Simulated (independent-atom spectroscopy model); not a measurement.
Simulated for a thin foil from relativistic binary-encounter-Bethe cross sections with tabulated yields, Coster-Kronig feeding and branching; no absorption or detector response. Only a fixed set of main lines is modelled (Kα, Kβ; from Sc Lℓ, Lη, Lα, Lβ1-4,6,15, Lγ1-3; from Gd Mα and Mβ, which are rough), and Siegbahn partners within 80 eV are merged at their weighted mean. Lines under 0.5 % are left out. Conditions: 200 keV beam, spectrum up to 20 keV.

Question: Which composition gives this spectrum?

```csv
energy (keV),relative intensity
0.525,94.4
1.041,65.0
1.902,3.8
1.996,1.1
2.166,100.0
2.257,35.9
2.312,0.64
2.329,8.1
2.367,2.4
2.462,0.89
2.664,1.2
16.521,16.1
16.615,30.8
18.617,7.8
18.952,1.1
```

In this model the signal per atom, relative to the largest, is 0.472 for the peak at 0.525, 0.650 for the peak at 1.041, 1.00 for the peak at 2.166.

A. Na₅NbO₅
B. NaNbO₂
C. Na₈NbO₆
D. NaNb₃O₈

Answer: B. Assignments: 0.525 O Kα1,2, 1.041 Na Kα1,2, 1.902 Nb Lℓ, 1.996 Nb Lη, 2.166 Nb Lα1,2, 2.257 Nb Lβ1, 2.312 Nb Lβ6, 2.329 Nb Lβ3,4, 2.367 Nb Lβ2,15, 2.462 Nb Lγ1, 2.664 Nb Lγ2,3, 16.521 Nb Kα2, 16.615 Nb Kα1, 18.617 Nb Kβ1,3, 18.952 Nb Kβ2. Intensity over signal per atom gives O 94.4/0.472 ≈ 200, Na 65.0/0.650 ≈ 100, Nb 100.0/1.00 ≈ 100, in the ratio 2 : 1 : 1.
